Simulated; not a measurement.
A plane-wave DFT run (scalar-relativistic PAW potentials unless the input names others): input and command.

```yaml
crystal:
  lattice:
    - [4.0308053063, -0.0022685422, 0.0]
    - [-2.0173672683, 3.4922683678, 0.0]
    - [0.0, 0.0, 16.7862013912]
  atoms:
    - { symbol: In, position: [0.3318318484, 0.6664543107, 0.166749661] }
    - { symbol: In, position: [0.6681681516, 0.3335456893, 0.666749661] }
    - { symbol: In, position: [0.3318318484, 0.6664543107, 0.333250339] }
    - { symbol: In, position: [0.6681681516, 0.3335456893, 0.833250339] }
    - { symbol: Se, position: [0.3352315947, 0.6670446001, 0.5900258469] }
    - { symbol: Se, position: [0.6647684053, 0.3329553999, 0.0900258469] }
    - { symbol: Se, position: [0.3352315947, 0.6670446001, 0.9099741531] }
    - { symbol: Se, position: [0.6647684053, 0.3329553999, 0.4099741531] }
basis:
  ecutwfc: 420
kpoints:
  mp_grid: { grid: [12, 12, 2] }
hamiltonian:
  xc: pbe
  dispersion: d3bj
scf:
  occupations: { method: gaussian, width: 0.03 }
  max_iter: 60
output:
  forces: true
  eigenvalues: true
  stress: true
accuracy: many
```

```bash
dft run input.yaml --threads 2 --pin off --max-ram 5120MiB --backend cpu --events-out ev --progress --plain --runs-dir out
```

Problem. What is wrong with this input?

Solution. The program refuses it, because of a value of the wrong type (accuracy: not typed → "many"). Without that key it is accepted.

Abridged log:
```
Error: YAML parse error: error: line 29 column 1: unknown variant `many`, expected one of low, medium, high
  --> <input>:29:1
   |
27 |   eigenvalues: true
28 |   stress: true
29 | accuracy: many
   | ^ unknown variant `many`, expected one of low, medium, high
```